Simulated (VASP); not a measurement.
GeI2:

```xyz
3
Lattice="4.1300 0.0000 0.0000 -2.0650 3.5767 0.0000 0.0000 0.0000 6.7900" Properties=species:S:1:pos:R:3 pbc="T T T"
I     2.0650    1.1922    5.0925
I     0.0000    2.3845    1.6975
Ge    0.0000    0.0000    0.0000
```

```yaml
Program: VASP 6.6.1
Task: relaxation of cell and atoms
Functional: PBEsol
Potentials_or_basis: VASP PAW PBE potentials, release 64 (I, Ge_d)
Cutoff: 600 eV
k_mesh: 8 × 8 × 4
Occupations: fermi-dirac, width 0.05 eV
Spin: no spin polarisation
```

At the start: pressure 1.8 GPa; volume 33.43 Å³/atom.

Q: Where does the relaxation end?

A: Over 4 steps the energy falls by 9.7 meV/atom and the volume is 34.97 Å³/atom (+4.6 %); space group P-3m1 (No. 164, to 0.05 Å).

Step by step:
```tsv
step	energy change (eV)	largest force (eV/Å)	pressure (GPa)	volume (Å³)
1	0.0000	0.2941	1.82	100.30
2	-0.0279	0.0657	-0.29	105.91
3	-0.0290	0.0122	0.00	104.99
4	-0.0290	0.0066	0.03	104.90
```

Final structure:
```
CELL_PARAMETERS angstrom
4.19238 0.00000 0.00000
-2.09619 3.63071 0.00000
0.00000 0.00000 6.89146
ATOMIC_POSITIONS crystal
I 0.66667 0.33333 0.74828
I 0.33333 0.66667 0.25172
Ge 0.00000 0.00000 0.00000
```

Caveat: the PAW data sets were made with another functional, which shifts forces and pressure a little; this functional lacks dispersion, which binds the layers, so the pressure and a relaxed spacing across them are unreliable.

The PBEsol cell relaxation behind this (3 atoms in its input) took 90 s of wall time on one MPI rank of AMD EPYC 9R45 (Zen 5). The command was `mpirun -np 1 vasp_std > vasp.out`. The host was shared with other jobs.
